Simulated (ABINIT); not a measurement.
BeSe:

```
Se Be
1.0
     0.00000    2.53500    2.53500
     2.53500    0.00000    2.53500
     2.53500    2.53500    0.00000
Se Be
1 1
Cartesian
  3.8025 3.8025 3.8025
  0.0000 0.0000 0.0000
```

Base run:

- Program: ABINIT 10.8.3 (patched build)
- Functional: PBE
- Potentials or basis: SG15 NC PBE v1.2
- Cutoff: 599 eV
- k mesh: 6 × 6 × 6
- Occupations: fixed
- Spin: no spin polarisation

Its results: band gap on the k mesh 2.51 eV, indirect (least direct gap 4.68 eV); pressure 5.3 GPa.

Question: The run is repeated on the same cell with these changes: functional from PBE to PBE0. What comes out?

Answer: Band gap on the k mesh 4.00 eV, indirect (least direct gap 6.46 eV); pressure 4.0 GPa.

PBE0 gives the wider gap, since exact exchange removes part of the self-interaction.

Caveats: the potentials were made for another functional, which shifts forces and pressure (some runs).

A k mesh can miss the band edges.

Wall times with 2 atoms in the input: PBE single point, 1.4 s; PBE0 single point, 3.2 min. They ran on 8 MPI ranks of Arm Neoverse V1. The times give a sense of scale, and aren't a controlled comparison. The hosts were shared with other jobs.
